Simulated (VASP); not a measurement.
## InAs: relaxation of cell and atoms with PBE

Crystal: InAs.

```
In As
1.0
     4.31140    0.00000    0.00000
    -2.15570    3.73378    0.00000
     0.00000    0.00000    7.08879
In As
2 2
Direct
  0.33333 0.66667 0.00059
  0.66667 0.33333 0.50059
  0.33333 0.66667 0.37491
  0.66667 0.33333 0.87491
```

Measurements of this composition are mostly on another form, of space group No. 216.

* Program: VASP 6.6.1
* Task: relaxation of cell and atoms
* Functional: PBE
* Potentials or basis: VASP PAW PBE potentials, release 54 (In, As)
* Cutoff: 580 eV
* k mesh: 7 × 7 × 4
* Occupations: fermi-dirac, width 0.05 eV
* Spin: no spin polarisation
* Further INCAR settings: ALGO = Normal; EDIFF = 1e-06; IBRION = 2; EDIFFG = -0.01; NSW = 40; ISIF = 3

```
Relaxed volume                         : 29.95 Å³/atom
Relaxed cell                           : a = 4.383 Å, b = 4.383 Å, c = 7.202 Å, α = 90.00°, β = 90.00°, γ = 120.00°
Space group after relaxing (to 0.05 Å) : P6_3mc (No. 186)
Energy gained by relaxing              : 11.5 meV/atom
Ionic steps                            : 3
Pressure after relaxing                : 0.0 GPa
Largest force after relaxing           : 0.010 eV/Å
Band gap on the k mesh                 : none (metal or under the smearing width)
```

Forces in eV/Å, atoms in the order of the input:
```
In   0.000  0.000 -0.010
In   0.000  0.000 -0.010
As   0.000  0.000  0.010
As   0.000  0.000  0.010
```

The path:
```
step  energy change (eV)  largest force (eV/Å)  pressure (GPa)  volume (Å³)
   1              0.0000                0.0114            2.71       114.11
   2             -0.0384                0.0172           -0.95       122.27
   3             -0.0459                0.0098            0.01       119.80
```

Final structure:
```cif
data_structure
_symmetry_space_group_name_H-M 'P 1'
_symmetry_Int_Tables_number 1
_cell_length_a 4.3828
_cell_length_b 4.3828
_cell_length_c 7.2018
_cell_angle_alpha 90.000
_cell_angle_beta 90.000
_cell_angle_gamma 120.000
_cell_volume 119.80
loop_
_atom_site_label
_atom_site_type_symbol
_atom_site_fract_x
_atom_site_fract_y
_atom_site_fract_z
_atom_site_occupancy
In1 In 0.33333 0.66667 0.00064 1
In2 In 0.66667 0.33333 0.50064 1
As1 As 0.33333 0.66667 0.37486 1
As2 As 0.66667 0.33333 0.87486 1
```

Levels at points of the mesh, in eV from the Fermi level:
```tsv
k point	band 6	band 7	band 8	band 9	band 10	band 11
(0.00, 0.00, 0.00)	-0.57	-0.12	-0.03	-0.03	0.59	3.72
(0.00, 0.00, 0.50)	-0.54	-0.54	-0.54	1.09	1.09	4.33
```

Run time: 40 s on 1 thread of Intel(R) Xeon(R) 6975P-C (Granite Rapids) (shared host), peak memory 0.28 GiB.

Caveat: this crystal is a semiconductor, whose small gap the functional closes, so the metal is an error of the method.
